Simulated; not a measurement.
Input and command of a calculation (plane waves; scalar-relativistic PAW potentials unless the input names others):

```yaml
crystal:
  lattice:
    - [2.8362844918, 0.0, 0.0]
    - [-1.4181422459, 2.4562944222, 0.0]
    - [0.0, 0.0, 38.7442989108]
  atoms:
    - { symbol: Al, position: [0.3333333333, 0.6666666667, 0.219387116] }
    - { symbol: Al, position: [0.0, 0.0, 0.2795388656] }
    - { symbol: Al, position: [0.6666666667, 0.3333333333, 0.3396906151] }
    - { symbol: Al, position: [0.0, 0.0, 0.3998423647] }
    - { symbol: Al, position: [0.3333333333, 0.6666666667, 0.459432331] }
    - { symbol: Al, position: [0.0, 0.0, 0.5195190043] }
    - { symbol: Al, position: [0.6666666667, 0.3333333333, 0.5797813953] }
    - { symbol: Al, position: [0.0, 0.0, 0.6391473204] }
    - { symbol: Al, position: [0.3333333333, 0.6666666667, 0.7001705784] }
    - { symbol: C, position: [0.0, 0.0, 0.7277301612] }
    - { symbol: H, position: [0.0, 0.0, 0.756062138] }
basis:
  ecutwfc: 420
kpoints:
  mp_grid: { grid: [0, 12, 1] }
hamiltonian:
  xc: pbesol
scf:
  occupations: { method: gaussian, width: 0.1 }
  max_iter: 100
output:
  forces: true
  eigenvalues: true
efield:
  axis: 3
  dipole_correction: true
  ramp_width: 0.04
```

```bash
dft run input.yaml --threads 1 --pin off --max-ram 2560MiB --backend cpu --events-out ev --progress --plain --runs-dir out
```

Q: What is wrong with this input?

A: The program refuses it, because of a mesh with a zero (kpoints.mp_grid.grid: [12, 12, 1] → [0, 12, 1]). With the sound run's settings it is accepted.

Abridged log:
```
Error: invalid value for `kpoints.mp_grid.grid`: each dimension must be in 1..=255
```